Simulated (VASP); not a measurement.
MnPt3:

```
Mn Pt
1.0
     3.90000    0.00000    0.00000
     0.00000    3.90000    0.00000
     0.00000    0.00000    3.90000
Mn Pt
1 3
Cartesian
  0.0000 0.0000 0.0000
  0.0000 1.9500 1.9500
  1.9500 0.0000 1.9500
  1.9500 1.9500 0.0000
```

| Item | Value |
| --- | --- |
| Program | VASP 6.6.1 |
| Task | relaxation of cell and atoms |
| Functional | PBEsol |
| Potentials or basis | VASP PAW PBE potentials, release 64 (Mn_pv, Pt) |
| Cutoff | 350 eV |
| k mesh | 12 × 12 × 12 |
| Occupations | gaussian, width 0.1 eV |
| Spin | collinear spin, ferromagnetic start |
| Starting moments | [3.5, 0.0, 0.0, 0.0] μB |

At the start: pressure -5.8 GPa; volume 14.83 Å³/atom.

Task: Where does the relaxation end?

Result: Over 4 steps the energy falls by 6.6 meV/atom and the volume is 14.48 Å³/atom (-2.4 %); space group Pm-3m (No. 221, to 0.05 Å); moment 4.18 μB per cell.

Step by step:
```tsv
step	energy change (eV)	largest force (eV/Å)	pressure (GPa)	volume (Å³)
1	0.0000	0.0000	-5.82	59.32
2	0.1213	0.0000	16.22	54.81
3	-0.0264	0.0000	-0.11	57.93
4	-0.0264	0.0000	0.00	57.90
```

Final structure:
```xyz
4
Lattice="3.8687 0.0000 0.0000 0.0000 3.8687 0.0000 0.0000 0.0000 3.8687" Properties=species:S:1:pos:R:3 pbc="T T T"
Mn    0.0000    0.0000    0.0000
Pt    0.0000    1.9343    1.9343
Pt    1.9343    0.0000    1.9343
Pt    1.9343    1.9343    0.0000
```

Caveat: the PAW data sets were made with another functional, which shifts forces and pressure a little.

Timing: the PBEsol cell relaxation behind this (4 atoms in its input) took 2.3 min (wall time) on one MPI rank of Intel Xeon 6975P-C (Granite Rapids). Launch command: `mpirun -np 1 vasp_std > vasp.out`. The host was shared with other jobs.
